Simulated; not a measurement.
The system is BaHCl.

```
Ba Cl H
1.0
     4.40800    0.00000    0.00000
     0.00000    4.40800    0.00000
     0.00000    0.00000    7.20200
Ba Cl H
2 2 2
Cartesian
  2.2040 0.0000 5.6536
  0.0000 2.2040 1.5484
  2.2040 0.0000 2.5207
  0.0000 2.2040 4.6813
  2.2040 2.2040 0.0000
  0.0000 0.0000 0.0000
```

| Property | Result |
| --- | --- |
| Program | unnamed code |
| Task | single point |
| Functional | PBE |
| Potentials or basis | built-in PAW |
| Cutoff | 420 eV (not typed: the program's choice for these potentials) |
| k mesh | 6 × 6 × 4 |
| Occupations | fermi-dirac, width 0.05 eV |
| Spin | no spin polarisation |

On this cell: pressure 0.5 GPa; largest force 0.375 eV/Å; band gap on the k mesh 3.28 eV, direct.

The same run follows on a disturbed copy (atoms moved at random, drawn with an rms of 0.05 Å):

```
CELL_PARAMETERS angstrom
4.40800 0.00000 0.00000
0.00000 4.40800 0.00000
0.00000 0.00000 7.20200
ATOMIC_POSITIONS crystal
Ba 0.50340 0.99109 0.78485
Ba 0.99889 0.49487 0.21950
Cl 0.49285 0.99703 0.35110
Cl 0.00271 0.49801 0.65119
H 0.49634 0.49664 0.00379
H 0.00100 0.00605 0.99955
```

Question: What does the disturbed cell give?

Answer: The energy moves by +3.3 meV/atom; pressure 0.5 GPa; largest force 0.506 eV/Å; band gap on the k mesh 3.24 eV, direct.

Forces in eV/Å, atoms in the order of the input:
```
Ba  -0.039  0.094  0.471
Ba  -0.028  0.051 -0.503
Cl   0.061 -0.010 -0.075
Cl  -0.022 -0.032  0.107
H    0.032 -0.015 -0.026
H   -0.004 -0.088  0.026
```

Stress tensor (GPa, compression positive):
```
 0.27  0.00  0.09
 0.00  0.29 -0.03
 0.09 -0.03  1.00
```

Caveats: spin-orbit coupling is left out, which moves the levels of the heavy elements.

A k mesh can miss the band edges.

Timing: of two timed runs behind this (PBE single point; inputs of 6 atoms), the shorter took 2.6 s of wall time and the longer 10 s, on 2 threads of Arm Neoverse V2. Launch command: `dft run input.yaml --threads 2 --pin off --max-ram 5120MiB --backend cpu --events-out ev --progress --plain --runs-dir out`. The hosts were shared with other jobs. The program was a development build.
